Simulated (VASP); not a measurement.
Ga2Pt:

```
CELL_PARAMETERS angstrom
0.00000 2.95550 2.95550
2.95550 0.00000 2.95550
2.95550 2.95550 0.00000
ATOMIC_POSITIONS crystal
Ga 0.25000 0.25000 0.25000
Ga 0.75000 0.75000 0.75000
Pt 0.00000 0.00000 0.00000
```

| Quantity | Value |
| --- | --- |
| Program | VASP 6.6.1 |
| Task | relaxation of cell and atoms |
| Functional | PBE |
| Potentials or basis | VASP PAW PBE potentials, release 64 (Ga_d, Pt) |
| Cutoff | 600 eV |
| k mesh | 12 × 12 × 12 |
| Occupations | gaussian, width 0.1 eV |
| Spin | no spin polarisation |

At the start: pressure 6.5 GPa; volume 17.21 Å³/atom.

Where does the relaxation end?

Over 3 steps the energy falls by 16.6 meV/atom and the volume is 18.10 Å³/atom (+5.2 %); space group Fm-3m (No. 225, to 0.05 Å).

The path:
| step | energy change (eV) | largest force (eV/Å) | pressure (GPa) | volume (Å³) |
| --- | --- | --- | --- | --- |
| 1 | 0.0000 | 0.0000 | 6.48 | 51.63 |
| 2 | -0.0088 | 0.0000 | -4.54 | 57.01 |
| 3 | -0.0499 | 0.0000 | -0.04 | 54.30 |

Final structure:
```
Ga Pt
1.0
     0.00000    3.00545    3.00545
     3.00545    0.00000    3.00545
     3.00545    3.00545    0.00000
Ga Pt
2 1
Direct
  0.25000 0.25000 0.25000
  0.75000 0.75000 0.75000
  0.00000 0.00000 0.00000
```

The PBE cell relaxation behind this (3 atoms in its input) took 3.6 min of wall time on one MPI rank of AMD EPYC 9R45 (Zen 5). Launch command: `mpirun -np 1 vasp_std > vasp.out`. The host was shared, so the time is rough.
